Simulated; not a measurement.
# ThTe: response to strain

Aim: deform ThTe (x and y strained by +4 %, z held) and compute stress, forces and field gradients with LAPW, PAW and all-electron datasets made for the crystal.

Computed with an electronic-structure code (DFT PBE, scalar-relativistic, unless a step's input says otherwise).

## Step 1: The system as given

It takes space group Pm-3m (No. 221, cubic). The conventional cell has a = 3.827 Å, b = 3.827 Å, c = 3.827 Å, α = 90.00°, β = 90.00°, γ = 90.00°. Th (site symmetry m-3m) is surrounded by 8 Te at 3.31 Å. Te (site symmetry m-3m) is surrounded by 8 Th at 3.31 Å.

Structure file:

```cif
data_structure
_symmetry_space_group_name_H-M 'Pm-3m'
_symmetry_Int_Tables_number 221
_cell_length_a 3.8270
_cell_length_b 3.8270
_cell_length_c 3.8270
_cell_angle_alpha 90.000
_cell_angle_beta 90.000
_cell_angle_gamma 90.000
_cell_volume 56.05
loop_
_atom_site_label
_atom_site_type_symbol
_atom_site_symmetry_multiplicity
_atom_site_Wyckoff_symbol
_atom_site_fract_x
_atom_site_fract_y
_atom_site_fract_z
_atom_site_occupancy
Th1 Th 1 a 0.00000 0.00000 0.00000 1
Te1 Te 1 b 0.50000 0.50000 0.50000 1
```

The file gives the conventional cell by its symmetry; the runs use the cell typed in the input.

Atoms are numbered in the order of the input: Th1, Te2.

## Step 2: The deformed structure

Space group Pm-3m before, P4/mmm after.

## Step 3: Full-potential LAPW

File input.yaml:

```yaml
crystal:
  lattice:
    - [3.98008, 0.0, 0.0]
    - [0.0, 3.98008, 0.0]
    - [0.0, 0.0, 3.827]
  atoms:
    - { symbol: Th, position: [0.0, 0.0, 0.0] }
    - { symbol: Te, position: [0.5, 0.5, 0.5] }
kpoints:
  mp_grid: { grid: [11, 11, 11] }
scf:
  occupations: { method: fermi_dirac, width: 0.05 }
hamiltonian:
  xc: pbe
  pseudopotentials: { kind: all_electron, lapw: { basis_error: 0.00025 } }
output:
  forces: true
  stress: true
  eigenvalues: true
```

Output (excerpt; [...] marks lines left out):

```text
LAPW: plane waves up to 6.671 Å⁻¹, error target 2.5e-4 eV per atom; small_component_spin mean_spin; Te in spheres of 1.706 Å, 24 of its electrons in bands, Dirac shells []; Th in spheres of 1.697 Å, 30 of its electrons in bands, Dirac shells []
[...]
Pseudopotentials: kind: all_electron
Pseudopotential: Th, LAPW, valence charge 30, Koelling and Harmon's equation, gaussian nucleus
Pseudopotential: Te, LAPW, valence charge 24, Koelling and Harmon's equation, gaussian nucleus
Functional definition: PBE
[...]
Crystal: 2 atoms, lattice volume = 60.624 Å³
Basis set: ecut = 169.54209135921002 eV, 297 PW (Γ), exchange–correlation at level 2
Bands: 33, of which v1, the nominal top of the filled ones, is band 27 counted from 1 (26 counted from 0)
Symmetry: 16 space group operations
Space group: P4/mmm (ITA 123), of the structure as read, at distance tolerance 3.9e-5 Å
k-points: 126 of 1331
[...]
SCF iter   1: F=—  HF=-904189.305676 eV  |F-HF|=—  |Δ(HF+E_count)|=         —  Δρ=8.69e-3  dr2=5.20e-2  ethr=9.60e-5  ⟨swp⟩=3.0  Hψ=28322  notcnv=0
[...]
the basis was enlarged: its passes take 1.3 MiB over the memory plan, 1 of 1 planned eigensolver slots
[...]
SCF iter  10: F=-904189.279293 eV  HF=-904189.279293 eV  |F-HF|=1.28e-9  |Δ(HF+E_count)|=   7.92e-9  Δρ=4.50e-6  dr2=1.17e-8  ethr=4.82e-10  ⟨swp⟩=2.7  Hψ=13405  notcnv=0
[...]
SCF converged after 10 iterations
Free energy (F): -904189.279293 eV
[...]
E sigma→0 (E₀):  -904189.274054 eV
Entropy (-TS):   -0.010478 eV (-5.239 meV/atom)
Fermi energy:    18.371496 eV
[...]
--- Forces (eV/Å), atoms counted from 1 ---
  atom   1  Th     0.00000000     0.00000000     0.00000000
  atom   2  Te    -0.00000000     0.00000000     0.00000000
[...]
--- Stress (GPa, compression-positive) ---
       -5.487342       0.000000       0.000000
        0.000000      -5.487342       0.000000
        0.000000       0.000000      -1.505144
  P = ⅓ Tr σ = -4.1599 GPa (-41.599 kbar)
--- Band table (eV; the first three rows and the last of 126) ---
[...]
```

Run time: 25 s. Hardware: 1 thread, shared host.

Read from it: pressure -4.16 GPa; no gap.

## Step 4: PAW on the default files

input.yaml, as its differences from that of step 3:

```diff
@@ -14,3 +14,3 @@
   xc: pbe
-  pseudopotentials: { kind: all_electron, lapw: { basis_error: 0.00025 } }
+  pseudopotentials: { kind: paw }
 output:
@@ -19 +19,2 @@
   eigenvalues: true
+  efg: { contact_densities: true }
```

Output (excerpt; [...] marks lines left out):

```text
Te, Th: output.efg is read without spin–orbit coupling, which moves field gradients at and beside such atoms by some per cent and up to a factor of two; PAW files take it under magnetization.noncollinear and magnetization.spin_orbit
[...]
Pseudopotentials: kind: paw
Pseudopotential: Th, paw, valence charge 12, recommended cutoff 420 eV (normal)
Pseudopotential: Te, paw, valence charge 16, recommended cutoff 420 eV (normal)
[... 1 set-up line as earlier in the session ...]
[...]
Crystal: 2 atoms, lattice volume = 60.624 Å³
Basis set: ecut = 420 eV, 1205 PW (Γ), exchange–correlation on 54×54×54 points (8 copies of the dense FFT grid, shifted against one another)
Bands: 18, of which v1, the nominal top of the filled ones, is band 14 counted from 1 (13 counted from 0)
[... 2 set-up lines as earlier in the session ...]
k-points: 126 of 1331
[...]
  atom   1  Th     0.00000000    -0.00000000     0.00000000
  atom   2  Te     0.00000000     0.00000000     0.00000000
[...]
--- Stress (GPa, compression-positive) ---
       -5.529416       0.000000       0.000000
        0.000000      -5.529416       0.000000
        0.000000       0.000000      -1.550651
  P = ⅓ Tr σ = -4.2032 GPa (-42.032 kbar)
--- PAW observables at the nuclei: V_zz in 10²¹ V/m², potentials from the cell's mean, atoms counted from 1 ---
  atom   1  Th V_zz =    +1.343240   η = 0.0000   by run symmetry: allowed
            electrostatic potential = -20418.511495 V   contact ρ = 31074710.826303 e/Å³
  atom   2  Te V_zz =    -3.540241   η = 0.0000   by run symmetry: allowed
            electrostatic potential = -8654.484842 V   contact ρ = 1468707.545637 e/Å³
--- Band table (eV; the first three rows and the last of 126) ---
  k-point 0: bands = ["-25.9911", "-23.1274", "-23.1220", "-23.1189", "-23.1189", "-23.1150", "-3.6779", "-3.6779", "-3.5455", "1.5489", "12.2016", "12.2016", "12.4558", "12.4951", "12.6050", "15.3303", "15.5032", "15.5032"]
[...]
```

Run time: 7.7 s. Hardware: 1 thread, shared host.

Read from it: pressure -4.20 GPa; no gap; Vzz Th1 1.34 (η = 0.00), Te2 -3.54 (η = 0.00) (10²¹ V/m²).

## Step 5: All-electron PAW on datasets made for the crystal

input.yaml, as its differences from that of step 4:

```diff
@@ -14,3 +14,3 @@
   xc: pbe
-  pseudopotentials: { kind: paw }
+  pseudopotentials: { kind: all_electron, datasets: crystal }
 output:
```

Output (excerpt; [...] marks lines left out):

```text
[...]
band count auto-derived: 27 (N_el = 28.0; filled up to band 14; 18 by the electrons, moments and atoms)
Te, Th: output.efg is read without spin–orbit coupling, which moves field gradients at and beside such atoms by some per cent and up to a factor of two; PAW files take it under magnetization.noncollinear and magnetization.spin_orbit
[...]
[... 1 set-up line as earlier in the session ...]
Pseudopotential: Th, paw, valence charge 12, recommended cutoff 280 eV (normal), Koelling and Harmon's equation, gaussian nucleus
Pseudopotential: Te, paw, valence charge 16, recommended cutoff 280 eV (normal), Koelling and Harmon's equation, gaussian nucleus
[... 1 set-up line as earlier in the session ...]
[...]
Crystal: 2 atoms, lattice volume = 60.624 Å³
Basis set: ecut = 280 eV, 651 PW (Γ), exchange–correlation on 48×48×48 points (8 copies of the dense FFT grid, shifted against one another)
[...]
Fermi energy:    18.371444 eV
[...]
  The terms above E_closure are by the made datasets' own strengths, without shells solved beside the bands.
--- Forces (eV/Å), atoms counted from 1 ---
  atom   1  Th     0.00000000     0.00000000     0.00000000
  atom   2  Te     0.00000000    -0.00000000     0.00000000
[...]
--- Stress (GPa, compression-positive) ---
       -5.487451       0.000000       0.000000
        0.000000      -5.487451       0.000000
        0.000000       0.000000      -1.505282
  P = ⅓ Tr σ = -4.1601 GPa (-41.601 kbar)
--- PAW observables at the nuclei: V_zz in 10²¹ V/m², potentials from the cell's mean, atoms counted from 1 ---
  atom   1  Th V_zz =    +1.269682   η = 0.0000   by run symmetry: allowed
            electrostatic potential = -20418.776310 V   contact ρ = 31047174.031521 e/Å³
  atom   2  Te V_zz =    -3.473462   η = 0.0000   by run symmetry: allowed
            electrostatic potential = -8654.469229 V   contact ρ = 1468548.674345 e/Å³
--- Band table (eV; the first three rows and the last of 126) ---
[... band rows left out ...]
[...]
```

Run time: 20 s. Hardware: 1 thread, shared host.

In short: pressure -4.16 GPa; no gap; Vzz Th1 1.27 (η = 0.00), Te2 -3.47 (η = 0.00) (10²¹ V/m²).

## Step 6: Side by side

Stress (GPa, compression positive):

| method | xx | yy | zz | yz | xz | xy |
| --- | --- | --- | --- | --- | --- | --- |
| LAPW | -5.49 | -5.49 | -1.51 | 0.00 | 0.00 | 0.00 |
| PAW | -5.53 | -5.53 | -1.55 | 0.00 | 0.00 | 0.00 |
| crystal datasets | -5.49 | -5.49 | -1.51 | 0.00 | 0.00 | 0.00 |

| method | pressure (GPa) | Vzz Th1 (10²¹ V/m²) | Vzz Te2 (10²¹ V/m²) | SCF cycles, all passes | time |
| --- | --- | --- | --- | --- | --- |
| LAPW | -4.16 | – | – | 10 | 25 s |
| PAW | -4.20 | 1.34 | -3.54 | 7 | 7.7 s |
| crystal datasets | -4.16 | 1.27 | -3.47 | 10 | 20 s |

## Step 7: Results

```
                                 quantity                                              value
                                 pressure  LAPW -4.16, PAW -4.20, crystal datasets -4.16 GPa
largest shear or deviatoric stress (LAPW)                                           2.65 GPa
```

**Reading.** The largest part of the stress beyond the pressure is 2.65 GPa in size, in the zz component; the atoms are carried along and not relaxed. No run of the undeformed cell stands beside it, so the pressure holds what the given cell had before the change. PAW: stress within 0.05 GPa of LAPW. Crystal datasets: stress within 0.01 GPa of LAPW. Spin-orbit coupling is left out, though the cell holds Th; in elements this heavy it can shift bands and gaps by tenths of an eV.
